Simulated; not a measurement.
**SnS: how the settings move a single-point run**

Aim: see which settings change the result for SnS, by how much, and at what cost.

Program: an electronic-structure code. Level of theory: reference: DFT, LDA, PAW with the program's default frozen-core files, scalar-relativistic. These are calculated values, not measurements.

1 further run of the same task is left out (it didn't finish). Runs told in other sessions of the task aren't counted.

## (1) The structure to begin with

Symmetry: Fm-3m, No. 225, cubic system. Conventional cell: a = 5.800 Å, b = 5.800 Å, c = 5.800 Å, α = 90.00°, β = 90.00°, γ = 90.00°. Sn (site symmetry m-3m) has 6 S at 2.90 Å in its first shell of neighbours. Around S (site symmetry m-3m) lie 6 Sn at 2.90 Å.

Structure file:

```cif
data_structure
_symmetry_space_group_name_H-M 'Fm-3m'
_symmetry_Int_Tables_number 225
_cell_length_a 5.8000
_cell_length_b 5.8000
_cell_length_c 5.8000
_cell_angle_alpha 90.000
_cell_angle_beta 90.000
_cell_angle_gamma 90.000
_cell_volume 195.11
loop_
_atom_site_label
_atom_site_type_symbol
_atom_site_symmetry_multiplicity
_atom_site_Wyckoff_symbol
_atom_site_fract_x
_atom_site_fract_y
_atom_site_fract_z
_atom_site_occupancy
Sn1 Sn 4 b 0.50000 0.00000 0.00000 1
S1 S 4 a 0.00000 0.00000 0.00000 1
```

## (2) The reference run

File input.yaml:

```yaml
crystal:
  lattice:
    - [0.0, 2.9, 2.9]
    - [2.9, 0.0, 2.9]
    - [2.9, 2.9, 0.0]
  atoms:
    - { symbol: Sn, position: [0.5, 0.5, 0.5] }
    - { symbol: S, position: [0.0, 0.0, 0.0] }
kpoints:
  mp_grid: { grid: [9, 9, 9] }
  band_path:
    path:
      - [0.0, 0.0, 0.0]
      - [0.5, 0.0, 0.5]
      - [0.625, 0.25, 0.625]
      - [0.375, 0.375, 0.75]
      - [0.0, 0.0, 0.0]
      - [0.5, 0.5, 0.5]
      - [0.5, 0.25, 0.75]
      - [0.5, 0.0, 0.5]
    npoints: 5
scf:
  occupations: { method: fermi_dirac, width: 0.03 }
hamiltonian:
  xc: lda
  pseudopotentials: { kind: paw }
output:
  forces: true
  stress: true
  eigenvalues: true
  efg: { contact_densities: true }
```

Run with:

```console
> dft run input.yaml --threads 1 --pin off --max-ram 2048MiB --backend cpu --events-out ev --progress --plain --runs-dir out
```

Excerpt of the output:

```text
[...]
Basis set: ecut = 420 eV, 941 PW (Γ)
[...]
k-points: 35 of 729
[...]
SCF iter   1: F=—  HF=-6749.930151 eV  |F-HF|=—  |Δ(HF+E_count)|=         —  Δρ=6.30e-3  dr2=2.14e-2  ethr=1.77e-3  ⟨swp⟩=6.1  Hψ=2897  notcnv=0
preconditioner: auto → none  [insulator: Δε(μ)=0.650 eV  Ē_g=17.405 eV  σ=0.030 eV  W_gap=1.00  n_scr=14 (ndim 8)  ℏωp=23.8 eV  f_vac=0.000  D(μ)=0.00/eV (n_scr^D=0)  ε∞_Penn≈2.9]
SCF iter   2: F=—  HF=-6749.922201 eV  |F-HF|=—  |Δ(HF+E_count)|=   7.95e-3  Δρ=2.64e-3  dr2=4.60e-3  ethr=1.07e-4  ⟨swp⟩=2.4  Hψ=1021  notcnv=0
[...]
SCF iter   5: F=-6749.920697 eV  HF=-6749.920697 eV  |F-HF|=6.47e-8  |Δ(HF+E_count)|=   1.28e-7  Δρ=1.20e-5  dr2=6.57e-8  ethr=1.50e-9  ⟨swp⟩=2.0  Hψ=840  notcnv=0
SCF iter   6: F=-6749.920697 eV  HF=-6749.920697 eV  |F-HF|=4.07e-10  |Δ(HF+E_count)|=   3.05e-8  Δρ=1.67e-6  dr2=9.80e-10  ethr=3.28e-10  ⟨swp⟩=2.7  Hψ=1707  notcnv=0
[...]
SCF converged after 6 iterations
Free energy (F): -6749.920697 eV
[...]
E sigma→0 (E₀):  -6749.920697 eV
[...]
Fermi energy:    8.538777 eV
[...]
  P = ⅓ Tr σ = -3.2523 GPa (-32.523 kbar)
[...]
```

Wall time 4.3 s (1 thread of Arm Neoverse V1, shared host); peak memory 0.35 GiB.

## (3) Changing settings: accuracy medium, ecutwfc 550 eV

Edit input.yaml of step 2 so:

```diff
@@ -31 +31,4 @@
   efg: { contact_densities: true }
+accuracy: medium
+basis:
+  ecutwfc: "550 eV"
```

Run with:

```console
> dft run input.yaml --threads 1 --pin off --max-ram 2048MiB --backend cpu --events-out ev --progress --plain --runs-dir out
```

The log of the run, cut to the lines that bear on the results:

```text
Sn: output.efg is read without spin–orbit coupling, which moves field gradients at and beside such atoms by some per cent and up to a factor of two; PAW files take it under magnetization.noncollinear and magnetization.spin_orbit
[...]
Pseudopotentials: kind: paw
Pseudopotential: Sn, paw, valence charge 14, recommended cutoff 420 eV (normal)
Pseudopotential: S, paw, valence charge 6, recommended cutoff 420 eV (normal)
Functional definition: SPW92
[...]
Crystal: 2 atoms, lattice volume = 48.778 Å³
Basis set: ecut = 550 eV, 1459 PW (Γ)
Bands: 14, of which v1, the nominal top of the filled ones, is band 10 counted from 1 (9 counted from 0)
Symmetry: 48 space group operations
Space group: Fm-3m (ITA 225), of the structure as read, at distance tolerance 3.7e-5 Å
k-points: 35 of 729
[...]
SCF iter   1: F=—  HF=-6749.931524 eV  |F-HF|=—  |Δ(HF+E_count)|=         —  Δρ=6.34e-3  dr2=2.15e-2  ethr=1.77e-3  ⟨swp⟩=6.1  Hψ=2944  notcnv=0
[...]
SCF iter   6: F=-6749.922162 eV  HF=-6749.922162 eV  |F-HF|=3.08e-9  |Δ(HF+E_count)|=   5.54e-8  Δρ=2.51e-6  dr2=3.21e-9  ethr=5.00e-10  ⟨swp⟩=6.1  Hψ=2233  notcnv=0
[...]
NSCF: frozen V_eff on 36 k-points
SCF converged after 6 iterations
Free energy (F): -6749.922162 eV
[...]
E sigma→0 (E₀):  -6749.922162 eV
Entropy (-TS):   -0.000000 eV (-0.000 meV/atom)
Fermi energy:    8.538648 eV
[...]
--- Forces (eV/Å), atoms counted from 1 ---
  atom   1  Sn     0.00000000    -0.00000000    -0.00000000
  atom   2  S     -0.00000000     0.00000000     0.00000000
[...]
--- Stress (GPa, compression-positive) ---
       -3.254191      -0.000000      -0.000000
        0.000000      -3.254191       0.000000
        0.000000      -0.000000      -3.254191
  P = ⅓ Tr σ = -3.2542 GPa (-32.542 kbar)
--- PAW observables at the nuclei: V_zz in 10²¹ V/m², potentials from the cell's mean, atoms counted from 1 ---
  atom   1  Sn V_zz =    +0.000000   η = 0.0000   by run symmetry: forbidden
            electrostatic potential = -8170.976081 V   contact ρ = 1231568.515227 e/Å³
  atom   2  S  V_zz =    +0.000000   η = 0.0000   by run symmetry: forbidden
            electrostatic potential = -1635.255274 V   contact ρ = 19608.858899 e/Å³
--- Band table (eV; the first three rows and the last of 35) ---
  k-point 0: bands = ["-13.1646", "-13.1646", "-13.1646", "-13.1612", "-13.1612", "-5.6037", "3.4188", "5.8055", "5.8055", "5.8055", "13.0542", "13.0542", "13.0542", "14.2627"]
[...]
```

It took 5 s on 1 thread of Arm Neoverse V1, shared host; peak memory 0.38 GiB.

Changing the accuracy level and cutoff moves the energy by -0.7 meV/atom.

## (4) Side by side

```tsv
run	ending	energy change	pressure (GPa)	gap (eV)	force (eV/Å)	cycles	time
reference	converged	0	-3.3	0.70	0.00	6	4.3 s
1: accuracy medium, ecutwfc 550 eV	converged	-0.7 meV/atom	-3.3	0.70	0.00	6	5 s
```

Residual by cycle in the longest SCF loop of each run; runs are numbered as in the table. The quantity is the density residual dr2, in eV.

```tsv
cycle	reference	run 1
1	0.0214	0.0215
2	0.0046	0.00458
3	7.8e-5	8.1e-5
4	3.0e-7	3.5e-7
5	6.6e-8	1.0e-7
6	9.8e-10	3.2e-9
```

Changing the accuracy level and cutoff moves the energy by -0.7 meV/atom.
